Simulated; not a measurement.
**NbRu: what symmetry allows forces and stress to be**

```
Nb Ru
1.0
     3.01623    0.00000   -0.01182
     0.00000    2.98035    0.00000
    -0.01332    0.00000    3.33734
Nb Ru
1 1
Direct
  0.00000 0.02000 0.00000
  0.50000 0.48000 0.50000
```

Theory: DFT PBE, scalar-relativistic, plane waves, PAW.

Cutoff 420 eV; k points 12×12×12 on the computed 2-atom cell (Γ-centred); Gaussian smearing, width 0.10 eV; no spin polarisation.

This distorted cell has space group P2, with 2 operations.

**Question.** Without a calculation: in which directions can each atom feel a force?

**Answer.** A force must be left unchanged by every operation that keeps its atom in place, so it lies in the space that those operations leave fixed. Atoms that the group maps onto each other feel forces of one size.
| atom | site symmetry | operations at the site | equivalent to atom | allowed force (Cartesian) |
| --- | --- | --- | --- | --- |
| Nb1 | 2 | 2 | 1 | along (0.00, 1.00, 0.00) |
| Ru2 | 2 | 2 | 2 | along (0.00, 1.00, 0.00) |

That leaves 2 independent force components of 6, tied by 1 condition that the forces sum to zero, so 1 remains. A relaxation in this cell that keeps the symmetry moves the atoms in these directions alone.

**Question.** And the stress tensor?

**Answer.** It must be invariant under the point group, which leaves 4 independent components: yz, xy vanish.

**Question.** Do the computed values obey this?

**Answer.** Yes. Forces (eV/Å):
```
Nb1  0.000 -0.657  0.000
Ru2  0.000  0.657  0.000
```

Stress (GPa, compression positive, xx yy zz yz xz xy): 18.31 18.15 17.68 0.00 0.52 0.00. The program imposes the same operations on density, forces and stress, so this confirms the analysis and is no independent test of the calculation.

The PBE single point behind this (2 atoms in its input) took 47 s (wall time) on one thread (processor not recorded). The program was a development build.
